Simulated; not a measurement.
The system is MnSe.

```
Se Mn
1.0
     0.00000    2.73429    2.73429
     2.73429    0.00000    2.73429
     2.73429    2.73429    0.00000
Se Mn
1 1
Direct
  0.50000 0.50000 0.50000
  0.00000 0.00000 0.00000
```

The cell is a database's computed one.

Base run:

| Item | Value |
| --- | --- |
| Program | unnamed code |
| Functional | PBEsol |
| Potentials or basis | built-in PAW |
| Cutoff | 420 eV |
| Density cutoff | 1680 eV |
| k mesh | 8 × 8 × 8 |
| Occupations | fermi-dirac, width 0.05 eV |
| Spin | collinear spin, ferromagnetic start |
| Starting moments | [0.0, 4.0] μB |

Its results: band gap on the k mesh none (metal or under the smearing width); pressure -6.2 GPa; net moment 4.69 μB per cell; site moments Se +0.10; Mn +4.26 μB.

The run is repeated on the same cell with these changes: functional from PBEsol to LDA. What comes out?

Band gap on the k mesh none (metal or under the smearing width); pressure -9.2 GPa; net moment 4.66 μB per cell; site moments Se +0.12; Mn +4.20 μB.

LDA binds more tightly than PBEsol, so the same cell stands under less pressure.

Caveats: a cell with one magnetic atom can't hold antiferromagnetic order, which such compounds often take; semilocal functionals often make such compounds metallic where correlation or magnetic order opens a gap, which also shifts bond lengths; the PAW data sets come from PBE, with cores solved anew for the run's functional, which leaves a small shift of forces and pressure.

Not every run made on this cell is shown here.

Wall times with 2 atoms in the input: LDA band structure, 4.6 s; PBEsol band structure, 7.5 s. They ran on 2 threads of Arm Neoverse V1. Launch command: `dft run input.yaml --threads 2 --pin off --max-ram 5632MiB --backend cpu --events-out ev --progress --plain --runs-dir out`. The times give a sense of scale, and aren't a controlled comparison. The hosts were shared with other jobs. The program was a development build.
